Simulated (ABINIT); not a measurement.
Crystal: LuAs.

```
CELL_PARAMETERS angstrom
0.00000 2.83819 2.83819
2.83819 0.00000 2.83819
2.83819 2.83819 0.00000
ATOMIC_POSITIONS crystal
Lu 0.50000 0.50000 0.50000
As 0.00000 0.00000 0.00000
```

The cell is a database's computed one.

Program: ABINIT 10.8.3 (patched build). Alike in all runs: level LDA; potentials or basis JTH PAW LDA v2.0; no spin polarisation; cell as given; cutoff (eV) 626; smearing fermi-dirac 0.05 eV. Hardware: 1 thread of Arm Neoverse V1, on a shared host.

Problem. Order these runs on this cell by their wall time, lowest first.
A. task single point; k mesh 5 × 5 × 5; mesh quality coarse
B. task single point; k mesh 3 × 3 × 3; mesh quality coarse
C. task band structure; k mesh 8 × 8 × 8; mesh quality not flagged

Solution. B (15 s), A (34 s), C (230 s).

Caveats: some runs use coarse meshes.

Not every run made on this cell is shown here.
